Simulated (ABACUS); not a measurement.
# PtS (P4_2/mmc) in ABACUS: single point with LDA

Aim: the single point of PtS with LDA.

All numbers are computed with ABACUS 3.10.1; they aren't measurements. Logs are shortened: lines on timing, memory, paths and dates and some standing lists are left out, and cuts for length are marked.

## 1. The structure

It takes space group P4_2/mmc (No. 131, tetragonal). The conventional cell has a = 3.494 Å, b = 3.494 Å, c = 6.116 Å, α = 90.00°, β = 90.00°, γ = 90.00°. Around Pt (site symmetry mmm) lie 4 S at 2.32 Å. Around S (site symmetry -4m2) lie 4 Pt at 2.32 Å.

The cell comes from a database or a generator and needn't be the stable form of this composition.

## 2. Single point, LDA

INPUT

```
INPUT_PARAMETERS
suffix              PtS
calculation         scf
basis_type          pw
pseudo_dir          ./
symmetry            1
dft_functional      pz
ecutwfc             40
pseudo_rcut         10
nspin               1
nbands              33
ks_solver           dav
smearing_method     fd
smearing_sigma      0.00367493
scf_thr             1e-08
scf_nmax            100
mixing_type         broyden
mixing_beta         0.7
cal_force           1
cal_stress          1
ecutrho             320
out_chg             1
kpar                4
```

STRU

```
ATOMIC_SPECIES
Pt 195.0840 pt_lda_v1.4.uspp.F.UPF
S 32.0600 s_lda_v1.4.uspp.F.UPF

LATTICE_CONSTANT
1.8897261246

LATTICE_VECTORS
3.4944617300 0.0000000000 0.0000000000
0.0000000000 3.4944617300 0.0000000000
0.0000000000 0.0000000000 6.1162938900

ATOMIC_POSITIONS
Direct

Pt
0.0
2
0.0000000000 0.5000000000 0.0000000000 1 1 1
0.5000000000 0.0000000000 0.5000000000 1 1 1

S
0.0
2
0.0000000000 0.0000000000 0.2500000000 1 1 1
0.0000000000 0.0000000000 0.7500000000 1 1 1
```

KPT

```
K_POINTS
0
Gamma
6 6 4 0 0 0
```

Potentials or basis: GBRV ultrasoft 1.5 LDA, plane waves.

On the command line:

```bash
$ OMP_NUM_THREADS=1 mpirun -np 4 abacus > log
```

running log:

```text
ABACUS v3.10.1

               Atomic-orbital Based Ab-initio Computation at UStc

 ------------------------------------------------------------------------------------

 READING GENERAL INFORMATION
                           global_out_dir = OUT.PtS/
                           global_in_card = INPUT
                               pseudo_dir = ./
                              orbital_dir =
                                    DSIZE = 4
                                    GSIZE = 1

 READING UNITCELL INFORMATION
                                    ntype = 2
                  lattice constant (Bohr) = 1.88973
              lattice constant (Angstrom) = 1

 READING ATOM TYPE 1
                               atom label = Pt
                      L=0, number of zeta = 1
                      L=1, number of zeta = 1
                      L=2, number of zeta = 1
             number of atom for this type = 2

 READING ATOM TYPE 2
                               atom label = S
                      L=0, number of zeta = 1
                      L=1, number of zeta = 1
                      L=2, number of zeta = 1
             number of atom for this type = 2

                        TOTAL ATOM NUMBER = 4
DIRECT COORDINATES
    atom                   x                   y                   z     mag                  vx                  vy                  vz
taud_Pt1            0.0000000000        0.5000000000        0.0000000000  0.0000        0.0000000000        0.0000000000        0.0000000000
taud_Pt2            0.5000000000        0.0000000000        0.5000000000  0.0000        0.0000000000        0.0000000000        0.0000000000
taud_S1            0.0000000000        0.0000000000        0.2500000000  0.0000        0.0000000000        0.0000000000        0.0000000000
taud_S2            0.0000000000        0.0000000000        0.7500000000  0.0000        0.0000000000        0.0000000000        0.0000000000

                          Volume (Bohr^3) = 504.017
                             Volume (A^3) = 74.6876

 Lattice vectors: (Cartesian coordinate: in unit of a_0)
             +3.49446                  +0                  +0
                   +0            +3.49446                  +0
                   +0                  +0            +6.11629
 Reciprocal vectors: (Cartesian coordinate: in unit of 2 pi/a_0)
            +0.286167                  -0                  +0
                   -0           +0.286167                  -0
                   +0                  -0           +0.163498
 The esolver type has been set to : ksdft_pw

                PAO radial cut off (Bohr) = 10

 Read in pseudopotential file is pt_lda_v1.4.uspp.F.UPF
                     pseudopotential type = US
          exchange-correlation functional = PZ
                 nonlocal core correction = 1
                        valence electrons = 16
                                     lmax = 2
                           number of zeta = 4
                     number of projectors = 6
                           L of projector = 0
                           L of projector = 0
                           L of projector = 1
                           L of projector = 1
                           L of projector = 2
                           L of projector = 2
                PAO radial cut off (Bohr) = 10

 Read in pseudopotential file is s_lda_v1.4.uspp.F.UPF
                     pseudopotential type = US
          exchange-correlation functional = PZ
                 nonlocal core correction = 1
                        valence electrons = 6
                                     lmax = 2
                           number of zeta = 2
                     number of projectors = 6
                           L of projector = 0
                           L of projector = 0
                           L of projector = 1
                           L of projector = 1
                           L of projector = 2
                           L of projector = 2
     initial pseudo atomic orbital number = 32

 SETUP THE ELECTRONS NUMBER
            electron number of element Pt = 16
      total electron number of element Pt = 32
             electron number of element S = 6
       total electron number of element S = 12
            AUTOSET number of electrons:  = 44
                           occupied bands = 22
                                   NBANDS = 33
                                   NLOCAL = 36

%%%%%%%%%%%%%%%%%%%%%%%%%%%%%%%%%%%%%%%%%%%%%%%%%%%%%%%%%%%%%%%%%%%%%%%%%%%%%%%%%%%%%%%%%%%%%%%%%%%%%%%%%%
 Warning: the number of valence electrons in pseudopotential > 10 for Pt: [Xe] 4f14 5d9 6s1
 Pseudopotentials with additional electrons can yield (more) accurate outcomes, but may be less efficient.
 If you're confident that your chosen pseudopotential is appropriate, you can safely ignore this warning.
%%%%%%%%%%%%%%%%%%%%%%%%%%%%%%%%%%%%%%%%%%%%%%%%%%%%%%%%%%%%%%%%%%%%%%%%%%%%%%%%%%%%%%%%%%%%%%%%%%%%%%%%%%

[... 81 lines left out ...]
               POINT GROUP IN SPACE GROUP = D_4h

 SETUP K-POINTS
                                    nspin = 1
                   Input type of k points = Monkhorst-Pack(Gamma)
                                   nkstot = 144
                       right hand lattice = 1
(for reciprocal lattice: )
                             BRAVAIS TYPE = 5
                     BRAVAIS LATTICE NAME = 05. Tetrogonal P (simple)
                                    ibrav = 5
                       right hand lattice = 1
(for k-lattice: )
                             BRAVAIS TYPE = 5
                     BRAVAIS LATTICE NAME = 05. Tetrogonal P (simple)
                                    ibrav = 5
                       right hand lattice = 1
                        ROTATION MATRICES = 16
                               nkstot_ibz = 30
K-POINTS REDUCTION ACCORDING TO SYMMETRY
     IBZ    DIRECT_X    DIRECT_Y    DIRECT_Z  WEIGHT  ibz2bz
       1  0.00000000  0.00000000  0.00000000  0.0069       0
       2  0.16666667  0.00000000  0.00000000  0.0278       1
       3  0.33333333  0.00000000  0.00000000  0.0278       2
       4  0.50000000  0.00000000  0.00000000  0.0139       3
       5  0.16666667  0.16666667  0.00000000  0.0278       7
       6  0.33333333  0.16666667  0.00000000  0.0556       8
[... 22 lines left out ...]
      29  0.50000000  0.33333333  0.50000000  0.0278      87
      30  0.50000000  0.50000000  0.50000000  0.0069      93

                               nkstot now = 30
[... K-POINTS DIRECT COORDINATES: 30 rows ...]

           k-point number in this process = 8
       minimum distributed K point number = 7
[... stars of the k points ...]

[... K-POINTS CARTESIAN COORDINATES: 8 rows ...]

[... K-POINTS DIRECT COORDINATES: 8 rows ...]

 SETUP PLANE WAVES FOR WAVE FUNCTIONS
     energy cutoff for wavefunc (unit:Ry) = 40
              fft grid for wave functions = [ 27, 27, 48 ]
                    number of plane waves = 2697
                         number of sticks = 161

 PARALLEL PW FOR WAVE FUNCTIONS
     PROC   COLUMNS(POT)             PW
        1            161           2697
 --------------- sum -------------------
        1            161           2697

 SETUP NONLOCAL PSEUDOPOTENTIALS IN PLANE WAVE BASIS
 Pt non-local projectors:
 projector 1 L=0
 projector 2 L=0
 projector 3 L=1
 projector 4 L=1
 projector 5 L=2
 projector 6 L=2
 S non-local projectors:
 projector 1 L=0
 projector 2 L=0
 projector 3 L=1
 projector 4 L=1
 projector 5 L=2
 projector 6 L=2
      TOTAL NUMBER OF NONLOCAL PROJECTORS = 72

 Init Non-Local PseudoPotential table :
 Init Non-Local-Pseudopotential done.

                                     npwx = 2167

 Make real space PAO into reciprocal space.
       max mesh points in Pseudopotential = 821
     dq(describe PAO in reciprocal space) = 0.01
                                    max q = 763

 number of pseudo atomic orbitals for Pt is 4
WARNING: norm of atomic wavefunction # 3 of atomic type Pt is 0.999989, renormalized
WARNING: norm of atomic wavefunction # 4 of atomic type Pt is 0.997841, renormalized

 number of pseudo atomic orbitals for S is 2
WARNING: norm of atomic wavefunction # 2 of atomic type S is 0.999996, renormalized

 -------------------------------------------
 SELF-CONSISTENT
 -------------------------------------------
                                 init_chg = atomic

 PW ALGORITHM --------------- ION=   1  ELEC=   1--------------------------------

 Density error is 3.20018496432
                          Error Threshold = 0.01
----------------------------------------------------------
     Energy           Rydberg                 eV
----------------------------------------------------------
 E_KohnSham     -468.3204552224      -6371.8266809785
 E_Harris       -496.3349227873      -6752.9830662971
 E_Fermi        1.0605400910         14.4293881945
----------------------------------------------------------
[... 75 lines left out ...]
 Density error is 6.22546287848e-09
                          Error Threshold = 5.5319762142e-10
----------------------------------------------------------
     Energy           Rydberg                 eV
----------------------------------------------------------
 E_KohnSham     -469.9198323363      -6393.5873229787
 E_KS(sigma->0) -469.9198178265      -6393.5871255628
 E_Harris       -469.9187508178      -6393.5726081649
 E_band         -20.0300919919       -272.5233825546
 E_one_elec     -132.2053680389      -1798.7463115156
 E_Hartree      90.9813758786        1237.8651238286
 E_xc           -130.4470776200      -1774.8235430797
 E_Ewald        -298.2487335365      -4057.8821973803
 E_entropy(-TS) -0.0000290196        -0.0003948317
 E_descf        0.0000000000         0.0000000000
 E_exx          0.0000000000         0.0000000000
 E_Fermi        0.8696462752         11.8321445871
----------------------------------------------------------

 charge density convergence is achieved
 final etot is -6393.587323 eV
 EFERMI = 11.832144587 eV

 STATE ENERGY(eV) AND OCCUPATIONS    NSPIN == 1
 1/8 kpoint (Cartesian) = 0.0000 0.0000 0.0000 (2159 pws)
       1       -41.1712      0.0138889
       2       -41.1712      0.0138889
       3       -41.0833      0.0138889
       4       -41.0737      0.0138889
       5       -40.3329      0.0138889
       6       -40.3329      0.0138889
[... 200 lines left out ...]
      32        21.7100    1.77091e-87
      33        23.5111        0.00000

[... levels at 2 further k points ...]

------------------------------------------------------------------------------------------
 TOTAL-FORCE (eV/Angstrom)
------------------------------------------------------------------------------------------
                       Pt1         0.0000000000         0.0000000000         0.0000000000
                       Pt2         0.0000000000         0.0000000000         0.0000000000
                        S1         0.0000000000         0.0000000000         0.0000000000
                        S2         0.0000000000         0.0000000000         0.0000000000
------------------------------------------------------------------------------------------

----------------------------------------------------------------
 TOTAL-STRESS (KBAR)
----------------------------------------------------------------
       -56.5979653753        -0.0000000000         0.0000000000
        -0.0000000000       -56.5979653753         0.0000000000
         0.0000000000         0.0000000000       -78.1683806618
----------------------------------------------------------------
 TOTAL-PRESSURE: -63.788104 KBAR

 --------------------------------------------
 !FINAL_ETOT_IS -6393.5873229787202945 eV
 --------------------------------------------
```

It took 36 s on 4 MPI ranks of Intel Xeon 6975P-C (Granite Rapids), shared host; peak memory 1 GiB.

What came out:

```yaml
Free_energy: -6393.5873 eV
Pressure: -6.4 GPa
Band_gap_on_the_k_mesh: 0.38 eV, direct
```

Stress tensor (GPa, compression positive):
```
-5.66  0.00  0.00
 0.00 -5.66  0.00
 0.00  0.00 -7.82
```

Levels at points of the mesh, in eV from the valence-band top:
| k point | band 20 | band 21 | band 22 | band 23 | band 24 | band 25 |
| --- | --- | --- | --- | --- | --- | --- |
| (0.00, 0.00, 0.00) | -1.90 | -1.80 | -1.43 | 3.43 | 3.43 | 3.50 |
| (0.50, 0.00, 0.00) | -0.92 | -0.43 | -0.31 | 1.27 | 2.64 | 2.76 |
| (0.50, 0.50, 0.00) | -1.87 | 0.00 | 0.00 | 0.38 | 1.23 | 4.22 |
| (0.00, 0.00, 0.50) | -1.96 | -0.30 | -0.30 | 1.49 | 1.49 | 5.56 |
| (0.50, 0.00, 0.50) | -1.85 | -1.81 | -0.53 | 2.05 | 3.47 | 3.73 |
| (0.50, 0.50, 0.50) | -1.09 | -0.20 | -0.20 | 1.65 | 1.65 | 3.26 |

Caveat: spin-orbit coupling is left out, which moves the levels of the heavy elements. A k mesh can miss the band edges.
